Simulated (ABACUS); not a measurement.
# HfH2 under changes of volume

One of the cells (8.792 Å³/atom); the others are scaled copies at fixed shape and fractional positions:

```
CELL_PARAMETERS angstrom
-1.73900 1.73900 2.18050
1.73900 -1.73900 2.18050
1.73900 1.73900 -2.18050
ATOMIC_POSITIONS crystal
Hf 0.00000 0.00000 0.00000
H 0.25000 0.75000 0.50000
H 0.75000 0.25000 0.50000
```

- Program: ABACUS 3.10.1
- Functional: PBE
- Potentials or basis: PseudoDojo NC SR 0.4.1 PBE standard
- Cutoff: 993 eV
- Density cutoff: 3973 eV
- Basis: plane waves
- k mesh: 11 × 11 × 11
- Occupations: fermi-dirac, width 0.05 eV
- Spin: no spin polarisation

```csv
volume (Å³/atom),energy over the lowest point (meV/atom),pressure (GPa)
8.265,13.72,9.5
8.440,5.38,5.7
8.616,0.93,2.4
8.792,0.00,-0.7
8.968,?,?
9.144,7.40,-5.9
9.320,15.16,-8.2
```

**Question.** What does the run at 8.968 Å³/atom give?

**Answer.** Energy over the lowest point 2.26 meV/atom; pressure -3.4 GPa.

Worked out: A Birch-Murnaghan fit of order 3 (a polynomial in V^(-2/3)) to the other rows has its minimum at 8.75 Å³/atom with B0 = V·E''(V) = 148 GPa and B' = 4.1 at fixed shape and positions, which overstates the stiffness. It gives 2.26 meV/atom at 8.968 Å³/atom, against the run's 2.26, and -dE/dV = -3.4 GPa, against -3.4.

Energies are extrapolated to zero smearing.

Run times: 7 timed runs behind this (PBE equation of state; inputs of 3 atoms) took 16 to 20 s of wall time each (median 18 s), on 4 MPI ranks of Intel Xeon Platinum 8375C (Ice Lake). Launch command: `OMP_NUM_THREADS=1 mpirun -np 4 abacus > log`. The hosts were shared with other jobs, which can slow a run.
